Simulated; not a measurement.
A sound run on Fe3Ge (Pm-3m), field of 3000 T on the spins (DFT, PBEsol, all-electron LAPW, scalar-relativistic):

```yaml
crystal:
  lattice:
    - [3.66050052, 0.0, 0.0]
    - [0.0, 3.66050052, 0.0]
    - [0.0, 0.0, 3.66050052]
  atoms:
    - { symbol: Fe, position: [0.0, 0.5, 0.5], spin: 2.2 }
    - { symbol: Fe, position: [0.5, 0.5, 0.0], spin: 2.2 }
    - { symbol: Fe, position: [0.5, 0.0, 0.5], spin: 2.2 }
    - { symbol: Ge, position: [0.0, 0.0, 0.0] }
magnetization:
  spin_polarized: true
  magnetic_field: 3000
kpoints:
  mp_grid: { grid: [9, 9, 9] }
scf:
  occupations: { method: fermi_dirac, width: 0.03 }
  convergence: { dr2_threshold: 1.0e-10 }
  lower_state_search: "off"
hamiltonian:
  xc: pbesol
  pseudopotentials: { kind: all_electron, lapw: { basis_error: 0.001 } }
output:
  forces: true
  stress: true
  eigenvalues: false
```

It converged in 15 iterations. Site moments (μB): Fe1 2.51, Fe2 2.51, Fe3 2.51, Ge4 -0.10. Cell moment 7.35 μB. Pressure -6.62 GPa.

The input is then changed, output keys apart:

```diff
+  dispersion: d3bjatm
```

Q: How does the run end?

A: Self-consistency was reached. Free energy -160885.1473 eV against -160883.8820 eV (not comparable, since the functional, the files or the filling changed), cell moment 7.35 μB, pressure -10.34 GPa.
```
settings of this run that can trade accuracy for cost: output.eigenvalues: false. Do not mix this run's numbers with those of runs without the same settings; the input reference describes each key
LAPW: plane waves up to 8.557 Å⁻¹, error target 1.0e-3 eV per atom; small_component_spin mean_spin; Fe in spheres of 1.294 Å, 16 of its electrons in bands, Dirac shells []; Ge in spheres of 1.294 Å, 22 of its electrons in bands, Dirac shells [] (how accurate: hamiltonian.pseudopotentials.lapw.basis_error, Limitations)
Engine: dft
Pseudopotentials: kind: all_electron
Pseudopotential: Fe, LAPW, valence charge 16, lapw/all_electron/scalar/gaussian/Fe, Koelling and Harmon's equation, gaussian nucleus
Pseudopotential: Ge, LAPW, valence charge 22, lapw/all_electron/scalar/gaussian/Ge, Koelling and Harmon's equation, gaussian nucleus
Functional definition: PBEsol
  exchange = pbesol_x
  correlation = pbesol_c
Crystal: 4 atoms, lattice volume = 49.048 Å³
Basis set: ecut = 278.95315556414374 eV, 485 PW (Γ), exchange–correlation at level 2
Bands: 46, of which v1, the nominal top of the filled ones, is band 35 counted from 1 (34 counted from 0)
Symmetry: 48 space group operations
Space group: Pm-3m (ITA 221), of the structure as read, at distance tolerance 3.7e-5 Å
Magnetic group: BNS 221.92 (UNI 1594), of the structure as read, at distance tolerance 3.7e-5 Å
k-points: 35 of 729
Non-local potential: Fe, projectors of the file, none
Non-local potential: Ge, projectors of the file, none
Initial density: superposition of atomic densities (chi_scale 0.1, normalization cell)
Starting moments: Σ|m| = 6.6 μB on 3 of 4 sites
Magnetic field: 3000 T along the axis of the moments, on the spin alone (173.6515 meV per μB along it)
Initial wavefunctions: plane waves of lowest kinetic energy (no species holds an atomic orbital)
Functional: x = pbesol(κ = 0.804, μ = 0.12345679012345678), c = pbesol(β = 0.046)
[...]
  E_kinetic    = 163484.525890
  E_xc         = -6601.815765
  E_zeeman     = -1.275966  (= −μ_B·B·M)
  E_electrostatic = -317765.308653  (all electrons and nuclei)
  E_disp       = -1.265305  (pairwise vdW)
  E_smearing   = -0.007469  (= −TS)
  E_closure    = 0.000000  (closes the sum)
  E_atoms      = -160848.017351  (free atoms, spherical and without spin; not in F)
  Σ components = -160885.147268   (vs F -160885.147268, Δ=0.00e0)
  Basis errors (estimates in eV, not in F): energy 2.4e-4 per atom: plane waves 2.0e-4 (1.0e-4 summed), levels above the bands 8.4e-126, relativity 6.1e-9, radial functions 4.4e-5, core shells 2.0e-9; eigenvalues (radial functions only) 9.4e-7; not estimated: angular momenta, meshes, grids; target (lapw.basis_error) 1.0e-3; muffin-tin radii Fe 1.294 Å, Ge 1.294 Å
--- Forces (eV/Å), atoms counted from 1 ---
  atom   1  Fe     0.00000000     0.00000000     0.00000000
  atom   2  Fe     0.00000000    -0.00000000    -0.00000000
  atom   3  Fe     0.00000000     0.00000000     0.00000000
  atom   4  Ge    -0.00000000    -0.00000000     0.00000000
  max |Σ_I F_I| component: 2.96e-31 eV/Å
--- Stress (GPa, compression-positive) ---
      -10.338996       0.000000       0.000000
        0.000000     -10.338996       0.000000
        0.000000       0.000000     -10.338996
  P = ⅓ Tr σ = -10.3390 GPa (-103.390 kbar)
settings of this run that can trade accuracy for cost: output.eigenvalues: false. Do not mix this run's numbers with those of runs without the same settings; the input reference describes each key
```

Run times: two timed runs behind this (inputs of 4 atoms) took 22 s of wall time each, on 2 threads of AMD EPYC 9R14 (Zen 4). Launch command: `dft run input.yaml --threads 2 --pin off --max-ram 6144MiB --backend cpu --events-out ev --progress --plain --runs-dir out`. The hosts were shared, so the times are rough. The program was a development build.
